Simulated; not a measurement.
Input of a run:

input.yaml

```yaml
crystal:
  lattice:
    - [4.1014, 0.0, 0.0]
    - [-2.0507, 3.5519165911, 0.0]
    - [0.0, 0.0, 5.4405]
  atoms:
    - { symbol: Pt, position: [0.0, 0.0, 0.5] }
    - { symbol: Pt, position: [0.0, 0.0, 0.0] }
    - { symbol: Sn, position: [0.6666666667, 0.3333333333, 0.75] }
    - { symbol: Sn, position: [0.3333333333, 0.6666666667, 0.25] }
kpoints:
  mp_grid: { grid: [8, 8, 5] }
  band_path:
    path:
      - [0.0, 0.0, 0.0]
      - [0.5, 0.0, 0.0]
      - [0.3333333333, 0.3333333333, 0.0]
      - [0.0, 0.0, 0.0]
      - [0.0, 0.0, 0.5]
      - [0.5, 0.0, 0.5]
      - [0.3333333333, 0.3333333333, 0.5]
      - [0.0, 0.0, 0.5]
    npoints: 6
scf:
  occupations: { method: fermi_dirac, width: 0.05 }
hamiltonian:
  xc: pbesol
  pseudopotentials: { kind: all_electron, lapw: { basis_error: 0.002 } }
output:
  forces: true
  stress: true
  eigenvalues: true
```

Potentials or basis: all-electron LAPW, scalar-relativistic.

Launch:

```sh
$ dft run input.yaml --threads 2 --pin off --max-ram 8192MiB --backend cpu --events-out ev --progress --plain --runs-dir out
```

**Question.** Predict the pressure.

**Answer.** 1.6 GPa.

**Question.** Estimate the band gap along the path.

**Answer.** None (metal or under the smearing width).

Stress tensor (GPa, compression positive):
```
1.86 0.00 0.00
0.00 1.86 0.00
0.00 0.00 0.96
```

Caveat: spin-orbit coupling is left out, which moves the levels of the heavy elements.

Run time: the PBEsol band structure behind this (4 atoms in its input) took 31 s on 2 threads of Arm Neoverse V2, with a peak memory of 0.6 GiB. The host was shared with other jobs. The program was a development build.
